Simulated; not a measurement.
## YSb, one cell by several methods

```
CELL_PARAMETERS angstrom
0.00000 3.03490 3.21880
3.03490 0.00000 3.21880
3.03490 3.03490 0.00000
ATOMIC_POSITIONS crystal
Y 0.50000 0.50000 0.50000
Sb 0.00000 0.00000 0.00000
```

Atom numbers follow the list: Y1, Sb2.

The cell is COD entry 1537612, as deposited and not checked against the literature; nothing was relaxed. It differs from other determinations. The listed cell was then made from it by scaling, straining or moving an atom.

Spin–orbit coupling is left out, though it moves levels of the heavy atoms by tenths of an eV or more.

Methods: DFT, PBE, PAW with the program's default frozen-core files, scalar-relativistic; DFT, PBE, all-electron LAPW, scalar-relativistic.

For PAW: a Γ-centred 11×11×11 k mesh, Fermi–Dirac smearing of 0.03 eV, cutoff 420 eV, no spin polarisation. LAPW targets a basis error of 1 meV/atom. The runs share mesh, smearing and spin set-up. Plane-wave (PAW) pressures include the program's estimate of the Pulay term.

Stress and pressure are positive in compression.

The change that made this cell: z strained by +4 % at fixed volume.

PAW results:

```json
{"quantity": "pressure (GPa)", "PAW": "0.94"}
{"quantity": "stress xx (GPa)", "PAW": "3.27"}
{"quantity": "stress zz (GPa)", "PAW": "-3.70"}
```

Question: What does all-electron LAPW give for the same quantities?

Answer: 
```json
{"quantity": "pressure (GPa)", "LAPW": "0.95"}
{"quantity": "stress xx (GPa)", "LAPW": "3.27"}
{"quantity": "stress zz (GPa)", "LAPW": "-3.69"}
```

Time and hardware: of two timed runs behind this (inputs of 2 atoms), the shorter took 6.1 s of wall time and the longer 26 s, on one thread of Arm Neoverse V2. Launch command: `dft run input.yaml --threads 1 --pin off --max-ram 2048MiB --backend cpu --events-out ev --progress --plain --runs-dir out`. The hosts were shared with other jobs. The program was a development build.
